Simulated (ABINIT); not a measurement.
Crystal: ZrO2.

```xyz
3
Lattice="0.0000 2.5451 2.5451 2.5451 0.0000 2.5451 2.5451 2.5451 0.0000" Properties=species:S:1:pos:R:3 pbc="T T T"
Zr    0.0000    0.0000    0.0000
O     3.8176    3.8176    3.8176
O     1.2725    1.2725    1.2725
```

Measurements of this composition are mostly on another form, of space group No. 14.

Base run:

- Program: ABINIT 10.8.3 (patched build)
- Functional: r2SCAN
- Potentials or basis: unnamed-code NC r2SCAN
- Cutoff: 1524 eV
- k mesh: 9 × 9 × 9
- Occupations: fermi-dirac, width 0.05 eV
- Spin: no spin polarisation

Its results: band gap on the k mesh 3.93 eV, indirect (least direct gap 4.43 eV); pressure -0.3 GPa.

Task: The run is repeated on the same cell with these changes: potentials or basis from unnamed-code NC r2SCAN to PseudoDojo NC SR PBE v0.4.1 standard; cutoff from 1524 eV to 1361 eV. What comes out?

Result: Band gap on the k mesh 3.85 eV, indirect (least direct gap 4.36 eV); pressure -1.1 GPa.

Caveats: an odd mesh through Γ misses points on the zone boundary, where band edges often lie; a meta-GGA on potentials with a model core is unreliable (some runs); the potentials were made for another functional, which shifts forces and pressure (some runs).

Timing: of two timed runs behind this (r2SCAN single point; inputs of 3 atoms), the shorter needed 2 min of wall time and the longer 2.1 min, on 4 MPI ranks of AMD EPYC 9R45 (Zen 5). Launch command: `mpirun --bind-to none -np 4 abinit run.abi > log 2>&1`. The hosts were shared, so the times are rough.
